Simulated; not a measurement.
Runs of the program on Ta2O5. Symmetry: P2/m, No. 10, monoclinic system. The conventional cell has a = 3.841 Å, b = 3.863 Å, c = 6.778 Å, α = 90.00°, β = 105.57°, γ = 90.00°. Around Ta (site symmetry m) lie 5 O at 1.90 to 2.00 Å. O (site symmetry 2/m) has 2 Ta at 1.90 Å as nearest neighbours. O (site symmetry m) has 3 Ta at 1.98 to 2.21 Å as nearest neighbours. O (site symmetry m) is surrounded by 2 Ta at 1.93 Å. The cell comes from a database or a generator and needn't be the stable form of this composition.

| task | level | cell | points for each segment of the path | gap on the mesh (eV) | pressure (GPa) | relaxed volume (Å³/atom) | largest force (eV/Å) |
| --- | --- | --- | --- | --- | --- | --- | --- |
| relaxation of cell and atoms | revPBE | relaxed | - | 2.28 | 0.0 | 14.27 | - |
| band structure | RPBE | as given | 10 | 2.38 | 7.8 | - | 0.12 |
| relaxation of cell and atoms | PBEsol | relaxed | - | 2.21 | 0.0 | (a) | - |
| band structure | BLYP | as given | 10 | 2.37 | (b) | - | 0.12 |

Alike in all rows: potentials or basis built-in PAW; no spin polarisation; k mesh 7 × 7 × 4; cutoff (eV) 420; smearing fermi-dirac 0.05 eV.

**Question.** Fill in the values left out.

**Answer.** (a) 13.77; (b) 8.9.

Caveats: spin-orbit coupling is left out, which moves the levels of the heavy elements; the PAW data sets come from PBE, with cores solved anew for the run's functional, which leaves a small shift of forces and pressure; odd divisions of the mesh miss points on the zone boundary, where band edges often lie, so the gap on the mesh can be too wide (some runs); the plane-wave basis is chosen anew once the cell has moved, so the energies of steps on either side of that aren't comparable (some runs); the k mesh misses the band edges, so the gap on the mesh is wider than the one along the path (some runs).

A k mesh can miss the band edges, and the runs leave out spin-orbit coupling on Ta.

Wall-clock times with 7 atoms in the input: RPBE band structure, 8.1 s; BLYP band structure, 12 s; PBEsol cell relaxation, 32 s; revPBE cell relaxation, 47 s. They ran on 4 threads of Arm Neoverse N1 or Arm Neoverse V2. Launch command: `dft run input.yaml --threads 4 --pin off --max-ram 11264MiB --backend cpu --events-out ev --progress --plain --runs-dir out`. Each time covers all that its run computed. The hosts were shared with other jobs. The program was a development build.
